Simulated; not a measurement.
LaGe

**The experiment.** The Crystallography Open Database holds a cell as deposited of orthorhombic LaGe (space group Cmcm), temperature not stated (2004): axes, shortest first, 4.559, 6.745, 13.766 Å, 26.46 Å³/atom.

Method: PBE, scalar-relativistic; no spin polarisation; PAW, 420 eV, 8×8×4 k-mesh, Gaussian smearing of 0.05 eV; PAW files: the program's generated set soft_2.

```yaml
crystal:
  lattice:
    - [2.29371, -6.94882, 0.00000]
    - [2.29371, 6.94882, 0.00000]
    - [0.00000, 0.00000, 6.78058]
  atoms:
    - { symbol: La, position: [0.95298, 0.04702, 0.75000] }
    - { symbol: La, position: [0.04702, 0.95298, 0.25000] }
    - { symbol: La, position: [0.77427, 0.22573, 0.25000] }
    - { symbol: La, position: [0.22573, 0.77427, 0.75000] }
    - { symbol: Ge, position: [0.59894, 0.40106, 0.55456] }
    - { symbol: Ge, position: [0.40106, 0.59894, 0.05456] }
    - { symbol: Ge, position: [0.40106, 0.59894, 0.44544] }
    - { symbol: Ge, position: [0.59894, 0.40106, 0.94544] }
```

The chain of runs began from a cell as deposited in COD, expanded in volume.

The cell above was scaled in volume, and shape and atoms were relaxed at each volume within its symmetry. Energies are counted from the cell above.

The cell is relaxed to zero pressure at this level.

| V (Å³/atom) | ΔE (meV/atom) | P from the stress (GPa) |
| --- | --- | --- |
| 25.532 | 17.21 | 3.88 |
| 25.937 | 8.87 | 2.72 |
| 26.478 | 2.14 | 1.30 |
| 27.018 | 0.00 | 0.00 |
| 27.559 | 2.02 | -1.18 |
| 28.099 | 7.78 | -2.23 |
| 28.909 | 22.52 | -3.59 |
| 29.720 | 43.48 | -4.70 |

Problem. Do the energies and the pressures agree? Compare −ΔE/ΔV between neighbouring points (1 meV/Å³ = 0.1602 GPa) with the mean of their pressures.

Solution. 
| interval (Å³/atom) | −ΔE/ΔV (GPa) | mean P (GPa) |
| --- | --- | --- |
| 25.53 to 25.94 | 3.3 | 3.3 |
| 25.94 to 26.48 | 2.0 | 2.0 |
| 26.48 to 27.02 | 0.6 | 0.6 |
| 27.02 to 27.56 | -0.6 | -0.6 |
| 27.56 to 28.10 | -1.7 | -1.7 |
| 28.10 to 28.91 | -2.9 | -2.9 |
| 28.91 to 29.72 | -4.1 | -4.1 |
They differ by 0.01 GPa at most.

Problem. What do the two routes give for V0, B0 and B0′?

Solution. A third-order Birch–Murnaghan fit of the energies: V0 = 27.01 Å³/atom, B0 = 61 GPa, B0′ = 4.5. A polynomial of P in ln V, with B = −dP/d ln V at P = 0: V0 = 27.02 Å³/atom, B0 = 62 GPa, B0′ = 4.1. B0′ isn't converged to its last digit.

B0·V0 = 61.3 GPa × 27.01 Å³ = 10.33 eV/atom sets the scale: near the minimum ΔE ≈ ½ B0 V0 x², with x = V/V0 − 1, and a pressure of 0.6 GPa squeezes the volume by about 1 %. At the ends of the curve: x = −5.5 % predicts 15.5 meV/atom and the run gives 17.2; x = +10.0 % predicts 51.9 meV/atom and the run gives 43.5. The curve is steeper than the parabola on the compressed side and flatter on the expanded side: the bulk modulus rises with pressure.

**Comparison.** The computed cell (4.587, 6.781, 13.898 Å, 27.02 Å³/atom) differs from the database's by +2.1 % in volume, about +0.7 % in length. PBE usually overestimates volumes by a few per cent.

These numbers lack spin–orbit coupling. The run is a metal.

Wall times with 8 atoms in the input, where recorded: PBE fixed-volume relaxation (7 runs), 42 to 86 s each; PBE single point, 62 s. They ran on 4 threads of Intel Xeon Platinum 8488C (Sapphire Rapids). Launch command: `dft run input.yaml --threads 4 --pin off --max-ram 8192MiB --backend cpu --events-out ev --progress --plain --runs-dir out`. This isn't a like-for-like benchmark. The hosts were shared, and the program was a development build.
